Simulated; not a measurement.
MnAu:

```xyz
2
Lattice="3.1887 0.0000 0.0000 0.0000 3.1887 0.0000 0.0000 0.0000 3.3099" Properties=species:S:1:pos:R:3 pbc="T T T"
Au    0.0000    0.0000    0.0000
Mn    1.5944    1.5944    1.6549
```

The cell comes from a database or a generator and needn't be the stable form of this composition.

Base run:

| Quantity | Value |
| --- | --- |
| Program | unnamed code |
| Functional | PBEsol |
| Potentials or basis | built-in PAW |
| Cutoff | 420 eV (not typed: the program's choice for these potentials) |
| k mesh | 8 × 8 × 8 |
| Occupations | fermi-dirac, width 0.05 eV |
| Spin | collinear spin, ferromagnetic start |
| Starting moments | [0.0, 4.0] μB |

Its results: band gap on the k mesh none (metal or under the smearing width); pressure -7.8 GPa; net moment 4.11 μB per cell.

Problem. The run is repeated on the same cell with these changes: spin from collinear spin, ferromagnetic start to non-collinear spin, ferromagnetic start, spin-orbit coupling; potential files from those of the base run to others of the same set; moments at the start from [0.0, 4.0] to [0.0, 0.0, 0.0, 2.31, 2.31, 2.31]. What comes out?

Solution. Band gap on the k mesh none (metal or under the smearing width); pressure -8.8 GPa; net moment 4.10 μB per cell.

Caveats: the PAW data sets come from PBE, with cores solved anew for the run's functional, which leaves a small shift of forces and pressure; spin-orbit coupling is left out, which moves the levels of the heavy elements (some runs); the thresholds are loose for stress (some runs).

Wall times with 2 atoms in the input: PBEsol band structure, 9.4 s; PBEsol band structure with spin-orbit coupling, 2 min. They ran on 2 threads of Arm Neoverse V1. Launch command: `dft run input.yaml --threads 2 --pin off --max-ram 5632MiB --backend cpu --events-out ev --progress --plain --runs-dir out`. Each time covers all that its run computed. The hosts were shared, and the program was a development build.
